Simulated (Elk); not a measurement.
**What a change of settings does: LaSb**

First run: DFT, PBE, all-electron APW+lo, core hole, Dirac cores, scalar-relativistic bands (Elk 11.2.3 with local patches).

Command: `OMP_NUM_THREADS=1 elk` It took 13 s on 1 thread of AMD EPYC 9R45 96-Core Processor (Zen 5), on a shared host, peak memory 0.06 GiB.

```
tasks
  0
  10

xctype
  20

rgkmax
  7.0

gmaxvr
  12.0

lmaxapw
  8

lmaxo
  6

lmaxi
  3

nrmtscf
  1.5

nempty
  10

epspot
  1e-06

epsengy
  1e-05

maxscl
  120

lradstp
  4

swidth
  0.003

sppath
  './'

avec
  0.00000000000 6.13216127441 6.13216127441
  6.13216127441 0.00000000000 6.13216127441
  6.13216127441 6.13216127441 0.00000000000

atoms
  2
  'La_h1.in'
  1
  0.000000000000 0.000000000000 0.000000000000   0.000 0.000 0.000
  'Sb.in'
  1
  0.500000000000 0.500000000000 0.500000000000   0.000 0.000 0.000

ngridk
  7 7 7

wplot
  150 100 1
  -0.45 0.75
```

La_h1.in (head):

```
 'La_h1'    : spsymb
  -57.0000    : spzn
  0.264906E-06    3.0200    51.9000    700    : rminsp, rmt, rmaxsp, nrmt
  19                                        : nstsp
   1   0   1   2.00000  T    : nsp, lsp, ksp, occsp, spcore
   2   0   1   2.00000  T
   2   1   1   2.00000  T
   2   1   2   4.00000  T
   3   0   1   2.00000  T
   3   1   1   2.00000  T
   3   1   2   4.00000  T
   3   2   2   4.00000  T
   3   2   3   6.00000  T
   4   0   1   2.00000  T
   4   1   1   2.00000  T
   4   1   2   4.00000  T
   4   2   2   4.00000  T
   4   2   3   5.00000  T
   5   0   1   2.00000  F
   5   1   1   2.00000  F
   5   1   2   4.00000  F
   5   2   2   2.00000  F
   6   0   1   2.00000  F
```

The cell is entry 1537613 of the Crystallography Open Database, unrelaxed.

This run: hole of 1 electron in 4d5/2 of atom 1 (La).

It converges in 22 loops, with a charge error of 0.0003 e.

The input is then changed:

```diff
# blocks are written on one line here
-tasks: 0 | 10
+tasks: 0
-ngridk: 7 7 7
-wplot: 150 100 1 | -0.45 0.75
+ngridk: 4 4 4
```

What does the second run give?

It converges in 22 loops, with a total energy (smearing term included) +7.9 meV/atom against the first run's, with a charge error of 0.0003 e. More than one line changes, and not each need have an effect. Results part of its log:
```
Loop number : 22
Energies :
 Fermi                       :     0.21822357504992
 sum of occupied eigenvalues :     -9177.9476660628
 electron kinetic            :      15931.772184392
 core electron kinetic       :      15716.884914375
 Coulomb                     :     -30534.959941674
 Coulomb potential           :     -24620.638672498
 nuclear-nuclear             :     -1351.7725905616
 electron-nuclear            :     -33772.409446934
 Hartree                     :      4589.2220958219
 Madelung                    :     -18224.640605425
 xc potential                :     -489.08117795648
 exchange                    :     -368.70509241980
 correlation                 :     -5.8883714395692
 electron entropic           :    -0.79940291464417E-02
 total energy                :     -14977.789215170
Density of states at Fermi energy :    237.1618124
 (states/Hartree/unit cell)
Estimated indirect band gap :   0.5211201907E-02
 from k-point 4 to k-point 5
Estimated direct band gap   :   0.1208901077E-01
 at k-point 4
Charges :
 core                        :    81.00000000
 valence                     :    27.00000000
 interstitial                :    3.313338161
 muffin-tins (core leakage)
  species : 1 (La_h1)
   atom 1                    :    54.97989253     (  0.4914005408E-04)
  species : 2 (Sb)
   atom 1                    :    49.70676930     (  0.2791644187E-03)
 total in muffin-tins        :    104.6866618
 total calculated charge     :    107.9996748
 total charge                :    108.0000000
 error                       :   0.3251827328E-03
Wrote STATE.OUT
```
